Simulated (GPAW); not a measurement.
# CsGeBr3 in GPAW: convergence with grid spacing (A)

Input of the first run (grid spacing (A) 0.26); the others differ in this setting and in those tied to it:

Contents of run.py:

```python
from ase import Atoms
from ase.dft.bandgap import bandgap
from ase.io import write
from gpaw import GPAW

atoms = Atoms(['Cs', 'Br', 'Br', 'Br', 'Ge'],
              cell=[[5.53332714, 0.0, 0.0],
                    [0.0, 5.53332714, 0.0],
                    [0.0, 0.0, 5.53332714]],
              scaled_positions=[[0.0, 0.0, 0.0],
                                [0.0, 0.5, 0.5],
                                [0.5, 0.0, 0.5],
                                [0.5, 0.5, 0.0],
                                [0.5, 0.5, 0.5]],
              pbc=True)

calc = GPAW(mode='fd',
            h=0.26,
            xc='PBE',
            kpts={'size': (5, 5, 5), 'gamma': True},
            occupations={'name': 'fermi-dirac', 'width': 0.05},
            nbands=31,
            convergence={'density': 1e-05, 'energy': 1e-05},
            maxiter=100,
            txt='gpaw.txt')
atoms.calc = calc
energy = atoms.get_potential_energy()
forces = atoms.get_forces()
calc.write('gs.gpw')
write('result.traj', atoms)
print(f'Energy: {energy:.6f} eV')
print('Forces (eV/A):')
print(forces.round(4))
print('Fermi level:', round(calc.get_fermi_level(), 4), 'eV')
print(f'Gap: {bandgap(calc)[0]:.4f} eV, direct: {bandgap(calc, direct=True)[0]:.4f} eV')
```

Potentials or basis: GPAW PAW data sets (gpaw-data 1.2.1), fd.

Command:

```bash
$ OMP_NUM_THREADS=1 python run.py
```

The cell comes from a database or a generator and needn't be the stable form of this composition.

Hardware: 1 thread of Arm Neoverse V1, on a shared host.

```
grid spacing (A)  energy less the tightest run, at zero smearing (meV/atom)  SCF cycles  CPU time (s)  peak memory (GiB)
            0.26                                                      42.39          11            24               0.21
            0.23                                                      16.14          11            36               0.27
             0.2                                                       5.20          12            62               0.37
            0.18                                                       2.98          11            82                0.5
            0.16                                                       0.92          13           150               0.68
            0.14                                                      -0.07          13           230               0.88
            0.12                                                       0.00          16           610                1.5
```

Against the tightest run, the energy stays within 1 meV/atom from 0.16 on. The tightest run that finished is the yardstick and may itself not be fully converged.

Caveat, for the tightest run too: the real-space grid adds noise to forces; spin-orbit coupling is left out, which moves the levels of the heavy elements; an odd mesh through Γ misses points on the zone boundary, where band edges often lie.
